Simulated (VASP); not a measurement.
Here is a VASP 6.6.1 calculation.

INCAR

```
PREC = Accurate
ENCUT = 350
EDIFF = 1E-5
ISMEAR = 0
SIGMA = 0.03
LREAL = Auto
LASPH = True
NELM = 120
ALGO = Normal
ISIF = 2
LWAVE = False
LCHARG = False
ISPIN = 2
MAGMOM = 3 0 0 0 0 0 0 0 0 0 0 0 0 0 0 0 0 0 0 0 0 0 0 0
LORBIT = 11
NUPDOWN = 3
LMAXMIX = 4
LDAU = True
LDAUTYPE = 2
LDAUL = 2 -1 -1
LDAUU = 4 0 0
LDAUJ = 0 0 0
LDAUPRINT = 1
GGA = PS
NBANDS = 128
NELECT = 213.0
ISYM = 0
KPAR = 4
```

Contents of KPOINTS:

```
regular mesh
0
Gamma
  2 3 3
```

Contents of POSCAR:

```
Ga11CoAs12                              
1.0
    0.0000000000      8.4805500000      8.4805500000
    5.6537000000      0.0000000000      5.6537000000
    5.6537000000      5.6537000000      0.0000000000
  Co              Ga              As            
     1    11    12
Direct
     0.0016871780333593    0.0011129910591546    0.9968337236145099
     0.0053810733003260    0.0062578276611009    0.4914073379401347
     0.0047275799066059    0.4970179781076126    0.0005597413770860
     0.0052878024485674    0.4968826690278062    0.4927449700300304
     0.3303470738691796    0.0045165618184806    0.0031637022426301
     0.3309314063147242    0.0016607322812475    0.5003109671549657
     0.3301271230663282    0.5004866555071423    0.0032924480322014
     0.3327826772678877    0.5002845874429236    0.4999913907123852
     0.6698473738894943    0.0046154938528825    0.9973901052335759
     0.6675847792375743    0.0020004528246963    0.4949437335705830
     0.6675110519998392    0.4969181119530795    0.0010412852634214
     0.6683977304178175    0.5019134532305548    0.4968597024946714
     0.0821590398193848    0.1240075206659507    0.1187136384816885
     0.0824560777399778    0.1238282657811131    0.6313287712175309
     0.0817480484193380    0.6355364238639730    0.1197282772001597
     0.0827839853661542    0.6284093460662489    0.6229462633270039
     0.4198221837275029    0.1246735968639485    0.1240396391299403
     0.4169735252392396    0.1238622820350829    0.6263994176658333
     0.4167164248458091    0.6276431186420278    0.1238162710957093
     0.4174736561716568    0.6245804251328382    0.6256198622018898
     0.7573587717110621    0.1234179653582570    0.1210867862469285
     0.7532735177047998    0.1256214039689839    0.6205114514987314
     0.7526306329054067    0.6273569486600439    0.1204763376889223
     0.7529022865979533    0.6249151881948604    0.6234171765794817
```

Potentials or basis: VASP PAW PBE potentials, release 64 (Co, Ga_d, As).

Command:

```sh
$ cat potpaw_PBE.64/Co/POTCAR potpaw_PBE.64/Ga_d/POTCAR potpaw_PBE.64/As/POTCAR > POTCAR
$ mpirun -np 4 vasp_std > vasp.out
```

Question: What does it give for the largest force?

Answer: 0.050 eV/Å.

Eigenvalues of the final occupation matrices:
| site | spin | trace | eigenvalues |
| --- | --- | --- | --- |
| site 1 d | 1 | 4.75 | 0.94 0.94 0.96 0.96 0.96 |
| site 1 d | 2 | 2.46 | 0.20 0.20 0.21 0.92 0.92 |

Caveat: the cell is charged against a uniform background, so pressure and absolute levels hang on convention; the PAW data sets were made with another functional, which shifts forces and pressure a little; the total moment is fixed, so each spin has its own Fermi level; the U is typed as a test and isn't derived for this compound. The state reached can hang on the start; a lower one may exist.

The PBEsol+U single point behind this (24 atoms in its input) took 8.2 min of wall time on 4 MPI ranks of Intel Xeon 6975P-C (Granite Rapids). The host was shared, so the time is rough.
